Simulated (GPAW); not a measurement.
Here is a GPAW 26.7.0 calculation.

run.py

```python
from ase.filters import FrechetCellFilter
from ase.io import read, write
from ase.optimize import BFGS
from gpaw import GPAW, PW, setup_paths

setup_paths.insert(0, '.')

atoms = read('Te2Pd.xyz')

calc = GPAW(mode=PW(600),
            xc='PBEsol',
            kpts={'size': (6, 6, 4), 'gamma': True},
            occupations={'name': 'fermi-dirac', 'width': 0.05},
            nbands=26,
            convergence={'density': 1e-06, 'energy': 1e-06, 'eigenstates': 1e-10},
            maxiter=150,
            txt='gpaw.txt')
atoms.calc = calc
opt = BFGS(FrechetCellFilter(atoms), trajectory='relax.traj', logfile='-')
done = opt.run(fmax=0.01, steps=40)
calc.write('gs.gpw')
write('result.traj', atoms)
print('Converged:', done)
print('Cell:', atoms.cell.cellpar().round(4))
print('Volume:', round(atoms.get_volume(), 4))
print(atoms.get_scaled_positions().round(5))
```

Contents of Te2Pd.xyz:

```xyz
3
Lattice="4.0365000000 0.0000000000 0.0000000000 -2.0182500000 3.4957115424 0.0000000000 0.0000000000 0.0000000000 5.1262000000" Properties=species:S:1:pos:R:3 pbc="T T T"
Te     2.0182500002      1.1652371807      3.8446500000
Te    -0.0000000002      2.3304743617      1.2815500000
Pd     0.0000000000      0.0000000000      0.0000000000
```

Potentials or basis: PAW data sets generated in the run's folder for this functional, pw.

The run is started by

```bash
$ gpaw-setup -f PBEsol Pd Te
$ OMP_NUM_THREADS=1 python run.py
```

(1) Predict the space group after relaxing (to 0.05 Å).

(2) Predict the band gap on the k mesh.

(3) What does it give for the relaxed cell?

(4) Predict the relaxed volume.

## Answers

(1) P-3m1 (No. 164).

(2) none (metal or under the smearing width).

(3) a = 4.034 Å, b = 4.034 Å, c = 5.068 Å, α = 90.00°, β = 90.00°, γ = 120.00°.

(4) 23.81 Å³/atom.

Caveat: the real-space grid changes only in steps as the cell moves.

Run time: a run of the PBEsol cell relaxation behind this (3 atoms in its input) took 5.4 min of wall time on one thread of Arm Neoverse V2. The host was shared, so the time is rough.
